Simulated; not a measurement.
# What is wrong with this input? (Cu3Sn)

Someone meant to compute Cu3Sn with PBE, plane waves and PAW and wrote this input.

```yaml
crystal:
  lattice:
    - [4.32, 0.0, 0.0]
    - [0.0, 5.49, 0.0]
    - [0.0, 0.0, 4.74]
  atoms:
    - { symbol: Cu, position: [0.5, 0.0, 0.333] }
    - { symbol: Cu, position: [0.0, 0.5, 0.667] }
    - { symbol: Cu, position: [0.0, 0.25, 0.167] }
    - { symbol: Cu, position: [0.0, 0.75, 0.167] }
    - { symbol: Cu, position: [0.5, 0.75, 0.833] }
    - { symbol: Cu, position: [0.5, 0.25, 0.833] }
    - { symbol: Sn, position: [0.0, 0.0, 0.667] }
    - { symbol: Sn, position: [0.5, 0.5, 0.333] }
basis:
  ecutwfc: 420
kpoints:
  mp_grid: { grid: [8, 8, 8] }
hamiltonian:
  xc: pbe
scf:
  occupations: { method: gaussian, width: 0.1 }
  n_extra_bands: 0
output:
  forces: true
  stress: true
  eigenvalues: true
```

Command:

```bash
dft run input.yaml --threads 2 --pin off --max-ram 5120MiB --backend cpu --events-out ev --progress --plain --runs-dir out
```

Output, shortened:

```text
Error: inconsistent input (scf.n_extra_bands, scf.occupations.method): n_bands = 71 leaves no empty band above the 71 bands per channel that the deck's 142 electrons occupy, and the occupations search for the Fermi level (a smearing at a finite width, or tetrahedra): a level found among occupied bands alone can fill a metal as an insulator …
```

**Question.** What is the cause?
A. No empty bands beside a smearing
B. Too few SCF iterations allowed
C. A Hubbard U on a shell that the atom lacks
D. One k-point for a metal
E. A key that the program doesn't know

**Answer.** A. A smearing spreads electrons over states above the Fermi level, and these must be among the bands solved. The cure is more bands.

The change to the input:

```diff
 scf:
-  n_extra_bands: 0
```

Result of the mended run: a pressure of 4.55 GPa, a largest force of 0.536 eV/Å, no gap.

The mended run took 90 s on 2 threads of Intel(R) Xeon(R) Processor @ 2.50GHz (Skylake/Cascade Lake), on a shared host, peak memory 1.1 GiB.